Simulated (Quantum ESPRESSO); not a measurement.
## Mg2Ge: equation of state with PBEsol

Crystal: Mg2Ge.

```
Ge Mg
1.0
     0.00000    3.18900    3.18900
     3.18900    0.00000    3.18900
     3.18900    3.18900    0.00000
Ge Mg
1 2
Direct
  0.00000 0.00000 0.00000
  0.75000 0.75000 0.75000
  0.25000 0.25000 0.25000
```

- Program: Quantum ESPRESSO 7.5
- Task: equation of state
- Functional: PBEsol
- Potentials or basis: GBRV 1.5 PBEsol
- Cutoff: 612 eV
- Density cutoff: 4898 eV
- k mesh: 7 × 7 × 7
- Occupations: fermi-dirac, width 0.05 eV
- Spin: no spin polarisation
- Mixing beta: 0.5
- Most SCF iterations: 120
- SCF threshold: 6e-10 Ry

The equilibrium volume is 21.45 Å³/atom, the bulk modulus is 53 GPa and the pressure derivative of the bulk modulus is 4.1.

Energy against volume, from the lowest point:
```csv
volume (Å³/atom),energy (meV/atom)
20.324,10.50
20.756,3.71
21.188,0.31
21.621,0.00
22.053,2.44
22.486,7.38
22.918,14.57
```

All runs of the series together: 2.1 min on 2 threads of Intel(R) Xeon(R) Platinum 8259CL CPU @ 2.50GHz (Skylake/Cascade Lake) (shared host).
